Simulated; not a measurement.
Write the native input for the program that does the following.

| Item | Value |
| --- | --- |
| Task | band structure |
| Functional | HSE03 |
| Potentials or basis | built-in PAW |
| Cutoff | 420 eV (not typed: the program's choice for these potentials) |
| k mesh | 5 × 5 × 5 |
| Occupations | fermi-dirac, width 0.05 eV |
| Spin | no spin polarisation |
| Path | [["G", "X", "W", "K", "G", "L", "U", "W", "L", "K"], ["U", "X"]] |
| Points for each segment of the path | 4 |

YN:

```xyz
2
Lattice="0.0000 2.6480 2.6480 2.6480 0.0000 2.6480 2.6480 2.6480 0.0000" Properties=species:S:1:pos:R:3 pbc="T T T"
Y     0.0000    0.0000    0.0000
N     1.3240    1.3240    1.3240
```

The cell comes from a database or a generator and needn't be the stable form of this composition.

The input as run:

input

```
crystal:
  lattice:
    - [0.0, 2.647993, 2.647993]
    - [2.647993, 0.0, 2.647993]
    - [2.647993, 2.647993, 0.0]
  atoms:
    - { symbol: "Y", position: [0.0, 0.0, 0.0] }
    - { symbol: "N", position: [0.25, 0.25, 0.25] }
hamiltonian:
  xc: { exchange: pbe, correlation: pbe, exx: { coeff: 0.25, omega: 0.3 } }
  pseudopotentials: { kind: paw }
kpoints:
  mp_grid: { grid: [5, 5, 5] }
  band_path:
    path:
      - [[0.0, 0.0, 0.0], [0.5, 0.0, 0.5], [0.5, 0.25, 0.75], [0.375, 0.375, 0.75], [0.0, 0.0, 0.0], [0.5, 0.5, 0.5], [0.625, 0.25, 0.625], [0.5, 0.25, 0.75], [0.5, 0.5, 0.5], [0.375, 0.375, 0.75]]
      - [[0.625, 0.25, 0.625], [0.5, 0.0, 0.5]]
    npoints: 4
scf:
  occupations: { method: fermi_dirac, width: 0.05 }
  n_extra_bands: 6
output:
  forces: true
  stress: true
  eigenvalues: true
  fatbands: false
  write_density: true
  write_potential: true
  elf: true
  volumetric_format: npy
```

It gave:

The pressure is -2.7 GPa, the band gap on the k mesh is 3.03 eV, indirect (least direct gap 3.33 eV) and the band gap along the path is 2.81 eV, indirect (least direct gap 3.03 eV).

Caveat: the k mesh misses the band edges, so the gap on the mesh is wider than the one along the path; the PAW data sets come from PBE, with cores solved anew for the run's functional, which leaves a small shift of forces and pressure; the thresholds are loose for stress.

Wall time 39 s on 1 × NVIDIA H100 80GB HBM3 with 2 threads of AMD EPYC 7R13 Processor (Zen 3), with other jobs on the host, peak memory 1.7 GiB.
